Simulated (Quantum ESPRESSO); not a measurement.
The system is NaF (Villiaumite).

```
CELL_PARAMETERS angstrom
0.00000 2.32000 2.32000
2.32000 0.00000 2.32000
2.32000 2.32000 0.00000
ATOMIC_POSITIONS crystal
Na 0.00000 0.00000 0.00000
F 0.50000 0.50000 0.50000
```

Program: Quantum ESPRESSO 7.5. Alike in all runs: task single point; potentials or basis SG15 PBE 1.2; no spin polarisation; cell as given; k mesh 4 × 4 × 4; cutoff (eV) 952; the mesh is coarse, so values aren't converged.

Q: Order these runs on this cell by their band gap on the k mesh, lowest first.
A. level PBE; smearing fermi-dirac 0.05 eV; SCF threshold 4e-10 Ry
B. level PBE0-EpsX; smearing fixed; SCF threshold 1e-07 Ry; share of exact exchange 0.5369; q mesh for exact exchange 4 × 4 × 4; cutoff for exact exchange 1904.8 eV
C. level PBE0; smearing fixed; SCF threshold 1e-07 Ry; q mesh for exact exchange 4 × 4 × 4; cutoff for exact exchange 1904.8 eV

A: A (6.33 eV), C (9.20 eV), B (12.59 eV).

Caveats: all runs use coarse meshes.

Wall-clock times with 2 atoms in the input: PBE single point, 3.1 s; PBE0 single point, 2 min; PBE0-EpsX single point, 2.4 min. They ran on one thread of Arm Neoverse V2. Each time covers all that its run computed. The hosts were shared, so the times are rough.
